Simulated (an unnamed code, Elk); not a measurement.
# CdS: levels along high-symmetry lines

```
Cd S
1.0
     4.13480    0.00000    0.00000
    -2.06740    3.58084    0.00000
     0.00000    0.00000    6.74900
Cd S
2 2
Direct
  0.33333 0.66667 0.00000
  0.66667 0.33333 0.50000
  0.33333 0.66667 0.38500
  0.66667 0.33333 0.88500
```

Atoms are numbered in the order listed.

The cell is COD entry 9008862, as deposited and not checked against the literature; nothing was relaxed. It differs from other determinations.

The calculation used DFT, PBE, all-electron APW+lo, Dirac cores, scalar-relativistic bands with second-variational spin-orbit coupling in Elk 11.2.3 with local patches.

Sampling and basis: a Γ-centred 7×7×4 k mesh, Fermi–Dirac smearing of 0.0272 eV, R·Kmax = 8 on the mean sphere radius, lmax = 10, no spin polarisation; local orbitals for empty d or f shells were added to the species files; the unnamed code's LAPW agrees with Elk's plain run of this crystal within 0.15 eV in the gap (where the two part, Elk's levels and gaps are left out); second-variational spin–orbit splittings of p shells run somewhat low.

Points in fractions of the reciprocal vectors of this cell: Γ (0, 0, 0), M (0.5, 0, 0), K (0.333, 0.333, 0), A (0, 0, 0.5), L (0.5, 0, 0.5), H (0.333, 0.333, 0.5). The path joins them by straight lines in the order Γ–M–K–Γ–A–L–H–A–L; legs that retrace an earlier one aren't tabulated. Energies are in eV from the top of the valence band.

(1) List the levels at K between -8 and 6 eV.

(2) List the levels at Γ between -8 and 6 eV.

(3) List the levels at H between -8 and 6 eV.

(4) What is the band gap?

(5) What is the character of the state at the top of the valence band on the path?

(6) What is the character of the state at the bottom of the conduction band on the path?

Results:

(1) -7.88 (×2), -7.74 (×2), -7.72, -7.65, -7.43 (×2), -7.25 (×2), -7.14, -7.08 (×2), -7.05, -7.00 (×2), -6.67 (×2), -6.58, -6.45, -3.76, -3.73, -3.72 (×2), -3.09 (×2), -1.82, -1.78 (×2), -1.74 (×3), 4.80 (×2), 5.05, 5.08, 5.09 (×2).

(2) -7.95 (×2), -7.93 (×2), -7.57 (×2), -7.46 (×2), -7.32 (×2), -7.14 (×2), -7.12 (×2), -6.98 (×2), -6.67 (×2), -4.23 (×2), -0.72 (×2), -0.69 (×2), -0.06 (×2), -0.01 (×2), 0.00 (×2), 1.21 (×2), 2.71 (×2).

(3) -7.85 (×2), -7.76 (×2), -7.70 (×2), -7.50 (×2), -7.20 (×2), -7.13 (×2), -7.09 (×2), -7.01 (×2), -6.67 (×2), -6.49 (×2), -4.04 (×2), -4.02 (×2), -2.50 (×2), -2.45 (×2), -1.08 (×2), -1.07 (×2), 4.36 (×2), 4.40 (×2).

(4) 1.21 eV, direct at Γ.

(5) S p 54 %, Cd d 11 % inside the spheres, with 32 % between them (or in higher l).

(6) Cd s 25 %, S s 22 % inside the spheres, with 52 % between them (or in higher l).

Wall times with 4 atoms in the input: unnamed code, 99 s on one thread (processor not recorded). The times give a sense of scale. Some hosts were shared, so the times are rough. The unnamed code was a development build.
